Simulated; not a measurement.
TiSb₂, one cell by several methods

```xyz
6
Lattice="-3.3264 3.3264 2.9036 3.3264 -3.3264 2.9036 3.3264 3.3264 -2.9036" Properties=species:S:1:pos:R:3 pbc="T T T"
Ti    0.0000    0.0000    1.4518
Ti    0.0000    0.0000    4.3553
Sb    1.0085    4.3349    0.0000
Sb    2.3179    1.0085    0.0000
Sb    2.3179   -1.0085    2.9036
Sb    1.0085    2.3179    2.9036
```

Atoms are numbered in the order listed.

Conventional cell: a = 6.653 Å, b = 6.653 Å, c = 5.807 Å, α = 90.00°, β = 90.00°, γ = 90.00°. Ti (atom 1) is surrounded by 2 Ti at 2.90 Å and 8 Sb at 2.92 Å. Sb (atom 3) is surrounded by 1 Sb at 2.85 Å and 4 Ti at 2.92 Å.

The structure is an experimental refinement, used without relaxation.

No spin–orbit coupling, which matters for the heavy atoms here.

Levels of theory: DFT, PBE, PAW with the program's default frozen-core files, scalar-relativistic; DFT, PBE, all-electron PAW with datasets made for the crystal, scalar-relativistic; DFT, PBE, all-electron LAPW, scalar-relativistic.

For PAW: a Γ-centred 7×7×7 k mesh, Fermi–Dirac smearing of 0.03 eV, cutoff 420 eV, no spin polarisation. The crystal-made all-electron datasets (AE datasets) take a cutoff of 260 eV at this cell. LAPW targets a basis error of 1 meV/atom. The runs share mesh, smearing and spin set-up. Plane-wave (PAW) pressures include the program's estimate of the Pulay term.

Stress and pressure are positive in compression.

No spin–orbit coupling: at heavy atoms the gradients can be off by tens of per cent for that reason.

In a metal, gradients converge slowly with the k mesh: the values move by tens of per cent from one mesh to another, at times in sign, so only the comparison on one mesh counts.

Levels count from the Fermi level.

```
                             quantity     PAW  AE datasets    LAPW
                       pressure (GPa)    2.18         2.18    2.18
                      stress xx (GPa)    2.67         2.67    2.67
                      stress zz (GPa)    1.20         1.20    1.20
               force on Sb3, y (eV/Å)   0.115        0.114   0.114
       highest filled level at X (eV)  -0.638       -0.638  -0.638
         lowest empty level at X (eV)   0.319        0.320   0.320
       highest filled level at Z (eV)  -0.420       -0.421  -0.421
         lowest empty level at Z (eV)   0.438        0.438   0.438
       highest filled level at M (eV)  -0.411       -0.412  -0.412
         lowest empty level at M (eV)   0.573        0.573   0.573
field gradient Vzz at Ti1 (10²¹ V/m²)   -2.35        -2.35       –
field gradient Vzz at Sb3 (10²¹ V/m²)       ?            ?       –
```

Give the missing entry: row "field gradient Vzz at Sb3 (10²¹ V/m²)", column "PAW".

-18.29.

Fill in "AE datasets" for the row "field gradient Vzz at Sb3 (10²¹ V/m²)".

-18.46.

Time and hardware: 3 timed runs behind this (inputs of 6 atoms) took 13 to 26 s of wall time each, on 2 threads of AMD EPYC 9R45 (Zen 5). Launch command: `dft run input.yaml --threads 2 --pin off --max-ram 6144MiB --backend cpu --events-out ev --progress --plain --runs-dir out`. The hosts were shared, so the times are rough. The program was a development build.
